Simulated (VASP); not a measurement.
Wanted: the native input for a VASP 6.6.1 run.

```yaml
Task: single point
Functional: PBEsol
Potentials_or_basis: VASP PAW PBE potentials, release 64 (Te, Pd)
Cutoff: 520 eV
k_mesh: 8 × 8 × 5
Occupations: fermi-dirac, width 0.05 eV
Spin: no spin polarisation
Ladder: free
Further_INCAR_settings: ALGO = Normal; EDIFF = 1e-07; NBANDS = 18
```

The structure of Te2Pd (Merenskyite) lies in POSCAR:

```
Te2Pd
1.0
    4.0365000000      0.0000000000      0.0000000000
   -2.0182500000      3.4957115424      0.0000000000
    0.0000000000      0.0000000000      5.1262000000
Te Pd
2 1
Direct
    0.6666666667      0.3333333333      0.7500000000
    0.3333333333      0.6666666667      0.2500000000
    0.0000000000      0.0000000000      0.0000000000
```

One way to write it, as run:

INCAR

```
SYSTEM = Te2Pd
ALGO = Normal
EDIFF = 1E-7
ENCUT = 520
GGA = PS
ISIF = 2
ISMEAR = -1
LASPH = .True.
LCHARG = .False.
LREAL = .False.
LWAVE = .False.
NBANDS = 18
NELM = 60
PREC = Accurate
SIGMA = 0.05
```

KPOINTS

```
k-points
0
Gamma
  8 8 5
  0 0 0
```

Potentials or basis: VASP PAW PBE potentials, release 64 (Te, Pd).

The run is started by

```bash
$ cat potpaw_PBE.64/Te/POTCAR potpaw_PBE.64/Pd/POTCAR > POTCAR
$ mpirun -np 1 vasp_std > vasp.out
```

It gave:

```
Pressure               : 2.4 GPa
Largest force          : 0.722 eV/Å
Band gap on the k mesh : none (metal or under the smearing width)
```

Caveat: the PAW data sets were made with another functional, which shifts forces and pressure a little; the cell's inner coordinates are idealised or old, which leaves forces on the atoms.

Run time: 20 s on 1 thread of Intel(R) Xeon(R) 6975P-C (Granite Rapids), on a shared host, peak memory 0.21 GiB.
